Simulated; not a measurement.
Crystal: LaSe.

```
CELL_PARAMETERS angstrom
0.00000 3.03000 3.03000
3.03000 0.00000 3.03000
3.03000 3.03000 0.00000
ATOMIC_POSITIONS crystal
La 0.00000 0.00000 0.00000
Se 0.50000 0.50000 0.50000
```

* Program: an electronic-structure code
* Task: relaxation of cell and atoms
* Functional: RPBE
* Dispersion: D3(BJ)
* Potentials or basis: built-in PAW
* Cutoff: 420 eV (not typed: the program's choice for these potentials)
* k mesh: 8 × 8 × 8
* Occupations: fermi-dirac, width 0.05 eV
* Spin: no spin polarisation

At the start: volume 27.82 Å³/atom.

Problem. Where does the relaxation end?

Solution. It ends after 6 steps and the volume is 22.36 Å³/atom (-19.6 %); space group Fm-3m (No. 225, to 0.05 Å).

The path:
| step | energy change (eV) | largest force (eV/Å) | volume (Å³) |
| --- | --- | --- | --- |
| 1 | 0.0000 | 0.0000 | 55.64 |
| 2 | -0.6565 | 0.0000 | 47.89 |
| 3 | -0.7156 | 0.0000 | 43.18 |
| 4 | -0.7384 | 0.0000 | 44.90 |
| 5 | -0.7387 | 0.0000 | 44.72 |
| 6 | -0.7379 | 0.0000 | 44.72 |

Final structure:
```
La Se
1.0
     0.00000    2.81721    2.81721
     2.81721    0.00000    2.81721
     2.81721    2.81721    0.00000
La Se
1 1
Direct
  0.00000 0.00000 0.00000
  0.50000 0.50000 0.50000
```

Caveat: the volume moved by over 15 %; the plane-wave basis is chosen anew once the cell has moved, so the energies of steps on either side of that aren't comparable; the volume moved by -20 % from the deposited cell, more than functionals usually miss; the PAW data sets come from PBE, with cores solved anew for the run's functional, which leaves a small shift of forces and pressure.

The RPBE+D3(BJ) cell relaxation behind this (2 atoms in its input) needed 4.8 s of wall time on 2 threads of Arm Neoverse V2, with a peak memory of 0.36 GiB. The command was `dft run input.yaml --threads 2 --pin off --max-ram 5632MiB --backend cpu --events-out ev --progress --plain --runs-dir out`. The host was shared, so the time is rough. The program was a development build.
